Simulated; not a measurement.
Crystal: MgO2.

```xyz
12
Lattice="4.8286 0.0000 0.0000 0.0000 4.8286 0.0000 0.0000 0.0000 4.8286" Properties=species:S:1:pos:R:3 pbc="T T T"
Mg    0.0000    0.0000    0.0000
Mg    2.4143    0.0000    2.4143
Mg    2.4143    2.4143    0.0000
Mg    0.0000    2.4143    2.4143
O     2.8461    4.3968    0.4318
O     4.3968    0.4318    2.8461
O     0.4318    2.8461    4.3968
O     1.9825    1.9825    1.9825
O     2.8461    2.8461    2.8461
O     4.3968    1.9825    0.4318
O     0.4318    4.3968    1.9825
O     1.9825    0.4318    4.3968
```

The cell is a database's computed one.

Base run:

```yaml
Program: an electronic-structure code
Functional: exchange-only PBE
Potentials_or_basis: built-in PAW
Cutoff: "420 eV (not typed: the program's choice for these potentials)"
k_mesh: 6 × 6 × 6
Occupations: fermi-dirac, width 0.05 eV
Spin: no spin polarisation
```

Its results: band gap on the k mesh 4.13 eV, indirect (least direct gap 4.25 eV); pressure 20.3 GPa; largest force 0.751 eV/Å.

**Question.** The run is repeated on the same cell with these changes: functional from exchange-only PBE to RPBE. What comes out?

**Answer.** Band gap on the k mesh 4.08 eV, indirect (least direct gap 4.20 eV); pressure 10.7 GPa; largest force 0.008 eV/Å.

Caveats: the PAW data sets come from PBE, with cores solved anew for the run's functional, which leaves a small shift of forces and pressure; so large a pressure means that the cell lies far from this level's equilibrium, or that cutoff or potentials fall short (some runs).

Timing: of two timed runs behind this (inputs of 12 atoms), the shorter took 14 s of wall time and the longer 19 s, on 2 threads of Arm Neoverse V1. For example: RPBE band structure, 19 s. Launch command: `dft run input.yaml --threads 2 --pin off --max-ram 5120MiB --backend cpu --events-out ev --progress --plain --runs-dir out`. The hosts were shared, so the times are rough. The program was a development build.
